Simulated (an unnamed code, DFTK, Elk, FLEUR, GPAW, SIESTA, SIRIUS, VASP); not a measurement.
KCl: 8 runs at one level of theory

```
CELL_PARAMETERS angstrom
0.00000 3.14647 3.14647
3.14647 0.00000 3.14647
3.14647 3.14647 0.00000
ATOMIC_POSITIONS crystal
K 0.00000 0.00000 0.00000
Cl 0.50000 0.50000 0.50000
```

Alike in all runs: task equation of state; functional PBEsol; k mesh 7 × 7 × 7; occupations fermi-dirac, width 0.05 eV; no spin polarisation; no spin-orbit coupling.

| program and potentials | plane-wave cutoff (eV) | notes | equilibrium volume (Å³/atom) | bulk modulus (GPa) |
| --- | --- | --- | --- | --- |
| unnamed code, all-electron LAPW, scalar-relativistic | - | - | 30.42 | 18.4 |
| Elk, all-electron APW+lo, large basis | - | - | 30.42 | 18.4 |
| DFTK, PseudoDojo SR PBEsol 0.4.1 standard (PBEsol) | 1007 | - | 30.41 | 18.4 |
| SIRIUS, PseudoDojo 0.4.1 PBEsol standard (scalar relativistic) | 1030 | - | 30.41 | 18.5 |
| GPAW, PAW data sets generated for this functional | 600 | - | 30.40 | 18.8 |
| FLEUR, all-electron, FLAPW | - | - | ? | ? |
| SIESTA, files PseudoDojo sr-pbesol-0.4.1-standard, DZP (energy shift 0.003 Ry; two zetas on semicore shells; d shell added on K) | - | atomic basis | 30.31 | 18.8 |
| VASP, PBE PAW files Cl, K_sv, 520 eV | 520 | potentials made for PBE | 30.57 | 18.4 |

Problem. Estimate from the other rows what the run with FLEUR, all-electron, FLAPW gave.

Solution. Equilibrium volume 30.43 Å³/atom; bulk modulus 18.5 GPa. The other rows, which needn't bracket it: equilibrium volume 30.31 to 30.57; bulk modulus 18.4 to 18.8.

Cost: PBEsol equation of state in the unnamed code, 25 s on one thread. The hosts were shared, and the unnamed code was a development build.
